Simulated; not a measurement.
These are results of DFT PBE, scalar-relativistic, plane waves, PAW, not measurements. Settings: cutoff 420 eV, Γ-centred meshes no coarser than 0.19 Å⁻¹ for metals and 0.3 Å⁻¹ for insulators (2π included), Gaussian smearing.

All energies are static (0 K, no zero-point motion). Larger cells and other orderings weren't all tried, so the list isn't exhaustive. For metals, differences of a few meV/atom aren't resolved. No run is spin-polarised.

9 distinct structures were compared, and only named types are asked about.

(1) Which is lower for ZrB2, the AlB2 or the CaC2 structure, and by how much?

(2) Which is lower for ZrB2, the fluorite or the CaC2 structure, and by how much?

(3) Which is lower for ZrB2, the cubic Laves (C15) or the CaC2 structure, and by how much?

Results:

(1) The AlB2 structure, by 1099 meV/atom. It takes 10.3 Å³/atom against 12.6.

(2) The CaC2 structure, by 701 meV/atom. It takes 12.6 Å³/atom against 13.8.

(3) The CaC2 structure, by 120 meV/atom. It takes 12.6 Å³/atom against 10.5.

Cost: 14 of the runs behind this (PBE cell relaxation; inputs of 2 to 12 atoms) needed 7.5 s to 8.3 min of wall time each (median 76 s), on 1 to 4 threads of Arm Neoverse V2 (where recorded). Some hosts were shared, and the program was a development build.
